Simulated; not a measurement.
A run of the program is set up as follows.

Contents of input.yaml:

```yaml
crystal:
  lattice:
    - [3.1059, 0.0, 0.0]
    - [-1.55295, 2.6897883016, 0.0]
    - [0.0, 0.0, 4.9464]
  atoms:
    - { symbol: Ta, position: [0.6666666667, 0.3333333333, 0.74799] }
    - { symbol: Ta, position: [0.3333333333, 0.6666666667, 0.25201] }
    - { symbol: C, position: [0.0, 0.0, 0.0] }
hamiltonian:
  xc: pbe
  pseudopotentials: { kind: paw }
kpoints:
  mp_grid: { grid: [10, 10, 6] }
scf:
  occupations: { method: fermi_dirac, width: 0.05 }
output:
  forces: true
  stress: true
  eigenvalues: true
  write_density: true
  write_potential: true
  elf: true
  volumetric_format: npy
relax:
  f_tol: 0.01
  max_steps: 40
  cell: { stress_tol: 0.05 }
```

Potentials or basis: built-in PAW.

Launch:

```console
$ dft run input.yaml --threads 2 --pin off --max-ram 5632MiB --backend cpu --events-out ev --progress --plain --runs-dir out
```

(1) Estimate the band gap on the k mesh.

(2) Predict the relaxed cell.

Answers

(1) none (metal or under the smearing width).

(2) a = 3.123 Å, b = 3.123 Å, c = 4.958 Å, α = 90.00°, β = 90.00°, γ = 120.00°.

Time and hardware: the PBE cell relaxation behind this (3 atoms in its input) took 12 s (wall time) on 2 threads of Arm Neoverse V1, with a peak memory of 0.42 GiB. The host was shared with other jobs. The program was a development build.
